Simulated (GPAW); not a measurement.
NbRh:

```
CELL_PARAMETERS angstrom
4.51000 0.00000 0.00000
0.00000 2.81300 0.00000
0.00000 0.00000 4.80800
ATOMIC_POSITIONS crystal
Rh 0.75000 0.50000 0.32800
Rh 0.25000 0.50000 0.67200
Nb 0.75000 0.00000 0.81800
Nb 0.25000 0.00000 0.18200
```

```yaml
Program: GPAW 26.7.0
Task: relaxation of cell and atoms
Functional: PBE
Dispersion: D3
Potentials_or_basis: GPAW PAW data sets (gpaw-data 1.2.1)
Cutoff: 600 eV
Basis: pw
k_mesh: 4 × 6 × 4
Occupations: fermi-dirac, width 0.05 eV
Spin: no spin polarisation
```

At the start: pressure 2.2 GPa; volume 15.25 Å³/atom.

Problem. Where does the relaxation end?

Solution. Over 23 steps the energy falls by 19.3 meV/atom and the volume is 15.44 Å³/atom (+1.2 %); space group Pmma (No. 51, to 0.05 Å).

The path:
| step | energy change (eV) | largest force (eV/Å) | pressure (GPa) | volume (Å³) |
| --- | --- | --- | --- | --- |
| 1 | 0.0000 | 0.6884 | 2.20 | 61.00 |
| 2 | -0.0141 | 0.5967 | 1.83 | 61.09 |
| 3 | -0.0362 | 0.4333 | 1.19 | 61.27 |
| 4 | -0.0576 | 0.2302 | 0.46 | 61.49 |
| 5 | -0.0715 | 0.1726 | -0.18 | 61.73 |
| 6 | -0.0751 | 0.1491 | -0.57 | 61.92 |
| 7 | -0.0753 | 0.1441 | -0.55 | 61.92 |
| 8 | -0.0756 | 0.1337 | -0.51 | 61.90 |
| 9 | -0.0759 | 0.1181 | -0.44 | 61.89 |
| 10 | -0.0763 | 0.0986 | -0.36 | 61.86 |
| 11 | -0.0767 | 0.0756 | -0.26 | 61.84 |
| 12 | -0.0770 | 0.0497 | -0.15 | 61.81 |
| 13 | -0.0771 | 0.0227 | -0.03 | 61.78 |
| 14 | -0.0771 | 0.0317 | 0.09 | 61.74 |
| 15 | -0.0771 | 0.0313 | 0.09 | 61.74 |
| 16 | -0.0771 | 0.0306 | 0.08 | 61.74 |
| 17 | -0.0771 | 0.0297 | 0.08 | 61.74 |
| 18 | -0.0771 | 0.0285 | 0.07 | 61.75 |
| 19 | -0.0771 | 0.0270 | 0.07 | 61.75 |
| 20 | -0.0771 | 0.0253 | 0.06 | 61.75 |
| 21 | -0.0771 | 0.0234 | 0.05 | 61.75 |
| 22 | -0.0771 | 0.0209 | 0.04 | 61.75 |
| 23 | -0.0772 | 0.0180 | 0.03 | 61.75 |

Final structure:
```
Rh Nb
1.0
     4.50418    0.00000    0.00000
     0.00000    2.80338    0.00000
     0.00000    0.00000    4.89074
Rh Nb
2 2
Cartesian
  3.3781 1.4017 1.5406
  1.1260 1.4017 3.3501
  3.3781 0.0000 3.9540
  1.1260 0.0000 0.9368
```

Caveat: the k mesh is coarse (spacing up to 0.37 Å⁻¹), so the values aren't converged; the real-space grid changes only in steps as the cell moves; pairwise dispersion overbinds metals, which lowers pressure and volume.

Cost: the PBE+D3 cell relaxation behind this (4 atoms in its input) took 22 min on one thread of Arm Neoverse V1. The host was shared with other jobs, which can slow a run.
